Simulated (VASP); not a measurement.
A run of VASP 6.6.1 is set up as follows.

The input INCAR:

```
  PREC = Accurate
  ENCUT = 520
  EDIFF = 1E-7
  ISMEAR = -1
  SIGMA = 0.05
  LREAL = F
  LASPH = T
  NELM = 100
  ALGO = Normal
  ISIF = 2
  LWAVE = F
  LCHARG = F
  GGA = PE
  NBANDS = 16
```

File KPOINTS:

```
regular mesh
0
Gamma
  10 10 10
```

Contents of POSCAR:

```
GaSb
1.0
   -2.7534340000      2.7534340000      1.5907070000
    2.7534340000     -2.7534340000      1.5907070000
    2.7534340000      2.7534340000     -1.5907070000
Sb Ga
1 1
Direct
   -0.0029500000     -0.0034320000      0.0044750000
    0.7522860000      0.2464140000      0.4897850000
```

Potentials or basis: VASP PAW PBE potentials, release 64 (Sb, Ga_d).

Run with:

```bash
$ cat potpaw_PBE.64/Sb/POTCAR potpaw_PBE.64/Ga_d/POTCAR > POTCAR
$ mpirun -np 1 vasp_std > vasp.out
```

What does it give for the pressure?

0.3 GPa.

Estimate the largest force.

0.208 eV/Å.

Estimate the band gap on the k mesh.

none (metal or under the smearing width).

Stress tensor (GPa, compression positive):
```
 0.98 -0.02 -0.42
-0.02  0.21  0.19
-0.42  0.19 -0.42
```

Spin-orbit coupling is left out, which matters for the levels of Sb.

Cost: the PBE single point behind this (2 atoms in its input) took 7.4 min (wall time) on one MPI rank of AMD EPYC 7R43 (Zen 3). The host was shared with other jobs, which can slow a run.
